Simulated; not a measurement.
# MgPd: the change of pressure and energy less free atoms with volume scale

All results are calculated. Periodic Kohn-Sham DFT of a crystal at fixed atoms, scaled to volume_scale times the given cell; pressure positive in compression, energy less spherical unpolarised free atoms, largest_vzz the field gradient of largest size among the nuclei.

The cell before it is scaled or strained (space group Pm-3m, No. 221):
```
CELL_PARAMETERS angstrom
3.15540 0.00000 0.00000
0.00000 3.15540 0.00000
0.00000 0.00000 3.15540
ATOMIC_POSITIONS crystal
Mg 0.00000 0.00000 0.00000
Pd 0.50000 0.50000 0.50000
```

Settings of every row: method all-electron LAPW; functional PBEsol; relativity scalar; k mesh 13x13x13; filling fermi-dirac; smearing width 0.08 eV; basis error target 0.25 meV/atom; nucleus gaussian.

Atom start moment: 0 on all atoms.

Limits: the cell comes from a prototype or a list of computed structures and needn't be the stable phase.

```
row  volume scale  V (Å³/atom)  pressure (GPa)  energy less free atoms (eV/atom)
  1        0.9405       14.774               ?                                 ?
  2          0.98       15.394           0.958                           -3.7817
  3             1       15.708          -1.136                           -3.7815
  4          1.02       16.023          -3.009                           -3.7774
  5          1.06       16.651          -6.178                           -3.7592
```

Question: what pressure and energy less free atoms should row 1 give?

Worked fit of pressure. Take u = (V_r/V)^(2/3) − 1 with V_r = 15.866 Å³ an atom, which is twice the finite (Eulerian) strain; such expansions in the strain, on which the Birch-Murnaghan equation of state is built, carry the rest volume and the bulk modulus. The shown rows have u = 0.02034, 0.00669, -0.00654, -0.03168. Least squares give pressure = −2.1011 + 141.875 × u + 416.54 × u² GPa; a straight line predicts inner rows, each left out in turn, worse (root mean square 0.18 against 0.0055 GPa). The rows lie off it by 0.001, -0.003, 0.002, 0.000. The pressure vanishes at u = 0.0142, or V = 15.53 Å³ an atom, and there the bulk modulus at fixed shape and fractions is B = −V dP/dV = (2/3)(1 + u) dP/du = 104 GPa. The withheld row has u = 0.04869, so the fit gives −2.1011 + 141.875 × (0.04869) + 416.54 × (0.04869)² = 5.794 GPa.

The calculation gave 5.86 GPa. The fit lies 0.066 GPa (1.1 % of the value, 0.55 % of the column's range) below it; its largest miss of a shown row is 0.003 GPa. This row lies beyond the range of the fit.

Worked fit of energy less free atoms. Take u = (V_r/V)^(2/3) − 1 with V_r = 15.866 Å³ an atom, which is twice the finite (Eulerian) strain; such expansions in the strain, on which the Birch-Murnaghan equation of state is built, carry the rest volume and the bulk modulus. The shown rows have u = 0.02034, 0.00669, -0.00654, -0.03168. Least squares give energy less free atoms = −3.7799 − 0.3096 × u + 10.856 × u² eV/atom; a straight line predicts inner rows, each left out in turn, worse (root mean square 0.0046 against 3e-05 eV/atom). All shown rows lie on it to the printed digit. The withheld row has u = 0.04869, so the fit gives −3.7799 − 0.3096 × (0.04869) + 10.856 × (0.04869)² = -3.7692 eV/atom.

The calculation gave -3.7689 eV/atom. The fit lies 0.0003 eV/atom (1.3 % of the column's range) below it; its largest miss of a shown row is 0.0000 eV/atom. This row lies beyond the range of the fit.

Cost: 5 timed runs behind this (inputs of 2 atoms) took 10 to 22 s of wall time each (median 12 s), on one thread of Intel Xeon 6975P-C (Granite Rapids). Launch command: `dft run input.yaml --threads 1 --pin off --max-ram 2048MiB --backend cpu --events-out ev --progress --plain --runs-dir out`. The hosts were shared, and the program was a development build.
